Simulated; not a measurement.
ZrGeSe: what symmetry allows forces and stress to be

```
Zr Ge Se
1.0
     3.61768    0.03690   -0.00686
     0.03690    3.61768    0.00686
    -0.01533    0.01533    8.13914
Zr Ge Se
2 2 2
Direct
  0.97810 0.52759 0.26140
  0.52759 0.97810 0.73860
  0.98133 0.98133 0.00000
  0.50776 0.50776 0.00000
  0.00259 0.50264 0.60995
  0.50264 0.00259 0.39005
```

The calculation used DFT PBE, scalar-relativistic, plane waves, PAW.

Plane waves to 420 eV, a k mesh through Γ of 8×8×4 on the computed 6-atom cell and Gaussian smearing (0.10 eV); no spin polarisation.

This distorted cell has space group C2, with 2 operations.

Question: Without a calculation: in which directions can each atom feel a force?

Answer: A force must be left unchanged by every operation that keeps its atom in place, so it lies in the space that those operations leave fixed. Atoms that the group maps onto each other feel forces of one size.
```json
{"atom": "Zr1", "site symmetry": "1", "operations at the site": "1", "equivalent to atom": "1", "allowed force (Cartesian)": "any direction"}
{"atom": "Zr2", "site symmetry": "1", "operations at the site": "1", "equivalent to atom": "1", "allowed force (Cartesian)": "any direction"}
{"atom": "Ge3", "site symmetry": "2", "operations at the site": "2", "equivalent to atom": "3", "allowed force (Cartesian)": "along (0.71, 0.71, 0.00)"}
{"atom": "Ge4", "site symmetry": "2", "operations at the site": "2", "equivalent to atom": "4", "allowed force (Cartesian)": "along (0.71, 0.71, 0.00)"}
{"atom": "Se5", "site symmetry": "1", "operations at the site": "1", "equivalent to atom": "5", "allowed force (Cartesian)": "any direction"}
{"atom": "Se6", "site symmetry": "1", "operations at the site": "1", "equivalent to atom": "5", "allowed force (Cartesian)": "any direction"}
```

That leaves 8 independent force components of 18, tied by 1 condition that the forces sum to zero, so 7 remain. A relaxation in this cell that keeps the symmetry moves the atoms in these directions alone.

Question: And the stress tensor?

Answer: It must be invariant under the point group, which leaves 4 independent components: xx = yy. Further linear relations between components hold in this frame.

Question: Do the computed values obey this?

Answer: Yes. Forces (eV/Å):
```
Zr1  1.100 -1.302  0.657
Zr2 -1.302  1.100 -0.657
Ge3  1.046  1.046  0.000
Ge4 -0.843 -0.843  0.000
Se5  0.614 -0.614  0.757
Se6 -0.614  0.614 -0.757
```

Stress (GPa, compression positive, xx yy zz yz xz xy): 12.82 12.82 14.32 -1.50 1.50 -2.49. The program imposes the same operations on density, forces and stress, so this confirms the analysis and is no independent test of the calculation.

Cost: 1 run of about 0.84 core-minutes, on AMD EPYC 7R43 (Zen 3) (shared hosts).